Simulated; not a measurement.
Input and command of a calculation (plane waves; scalar-relativistic PAW potentials unless the input names others):

```yaml
crystal:
  lattice:
    - [-1.5006708036, 1.5006708036, 1.5006708036]
    - [1.5006708036, -1.5006708036, 1.5006708036]
    - [1.5006708036, 1.5006708036, -1.5006708036]
  atoms:
    - { symbol: Zn, position: [0.0, 0.0, 0.0] }
basis:
  ecutwfc: 420
kpoints:
  mp_grid: { grid: [18, 17, 19] }
hamiltonian:
  xc: pbe
scf:
  occupations: { method: gaussian, width: 0.1 }
  max_iter: 80
output:
  forces: true
  eigenvalues: true
  stress: true
```

```bash
dft run input.yaml --threads 1 --pin off --max-ram 2560MiB --backend cpu --events-out ev --progress --plain --runs-dir out
```

Abridged log:
```
Basis set: ecut = 420 eV, 249 PW (Γ), exchange–correlation on 36×36×36 points (8 copies of the dense FFT grid, shifted against one another)
Bands: 10, of which v1, the nominal top of the filled ones, is band 6 counted from 1 (5 counted from 0)
Symmetry: 2 space group operations
k-points: 2908 of 5814
SCF iter   1: F=—  HF=-3318.887281 eV  |F-HF|=—  |Δ(HF+E_count)|=         —  Δρ=1.96e-3  dr2=2.83e-4  ethr=1.77e-3  ⟨swp⟩=4.8  Hψ=189751  notcnv=0
SCF iter   2: F=—  HF=-3318.887452 eV  |F-HF|=—  |Δ(HF+E_count)|=   1.71e-4  Δρ=9.66e-4  dr2=5.62e-5  ethr=2.36e-6  ⟨swp⟩=2.1  Hψ=70137  notcnv=0
SCF iter   3: F=—  HF=-3318.887411 eV  |F-HF|=—  |Δ(HF+E_count)|=   4.11e-5  Δρ=2.91e-4  dr2=3.91e-6  ethr=4.68e-7  ⟨swp⟩=2.0  Hψ=46206  notcnv=0
SCF iter   4: F=—  HF=-3318.887423 eV  |F-HF|=—  |Δ(HF+E_count)|=   1.23e-5  Δρ=3.87e-5  dr2=9.85e-8  ethr=3.26e-8  ⟨swp⟩=2.7  Hψ=46387  notcnv=0
SCF iter   5: F=-3318.887423 eV  HF=-3318.887423 eV  |F-HF|=6.06e-9  |Δ(HF+E_count)|=   1.04e-7  Δρ=7.53e-6  dr2=1.42e-9  ethr=8.21e-10  ⟨swp⟩=2.0  Hψ=46188  notcnv=0
SCF iter   6: F=-3318.887423 eV  HF=-3318.887423 eV  |F-HF|=7.69e-11  |Δ(HF+E_count)|=   7.42e-9  Δρ=5.63e-7  dr2=1.42e-11  ethr=1.18e-11  ⟨swp⟩=2.3  Hψ=103945  notcnv=0
SCF 1 converged in 6 iterations: F = -3318.887423 eV  dr2 = 1.42e-11
SCF converged after 6 iterations
Free energy (F): -3318.887423 eV
Harris-Foulkes:  -3318.887423 eV  (|F-HF|=7.69e-11)
Internal energy: -3318.886220 eV  (E = F + TS)
E sigma→0 (E₀):  -3318.886822 eV
Entropy (-TS):   -0.001203 eV (-1.203 meV/atom)
Fermi energy:    13.175102 eV
--- Forces (eV/Å), atoms counted from 1 ---
  atom   1  Zn     0.00000000     0.00000000     0.00000000
--- Stress (GPa, compression-positive) ---
       12.037024      -0.110317       0.244325
       -0.110317      11.799952       0.518780
        0.244325       0.518780      11.402581
  P = ⅓ Tr σ = 11.7465 GPa (117.465 kbar)
```

What is wrong with this input?

The fault is a mesh that breaks the symmetry (kpoints.mp_grid.grid: [18, 18, 18] → [18, 17, 19], the first being the value of the sound run). Setting it back cures it. The log, from which this was withheld above, says: «Warning: crystal.symmetry: narrowed to the stabiliser of the k-point mesh — unitary ops 48 → 2; excluded 46 operations that carry a point of the 18×17×19 mesh (shift [0, 0, 0]) off the mesh (the run samples exactly the mesh kpoints.mp_grid names, as under crystal.symmetry.detect: false, and its converged state has the mesh's symmetry, not the crystal's; ε∞ …» The run converged all the same, with an energy at zero smearing 3.17 meV/atom below the reference's, pressure 11.75 GPa, largest force 0.000 eV/Å, no gap on the mesh, so convergence alone doesn't show that an input is right. A reference run from the same start on usual settings converged with pressure 11.83 GPa, largest force 0.000 eV/Å, no gap on the mesh.

The run took 20 s on 1 thread of Intel(R) Xeon(R) Platinum 8488C (Sapphire Rapids), on a shared host, peak memory 0.86 GiB.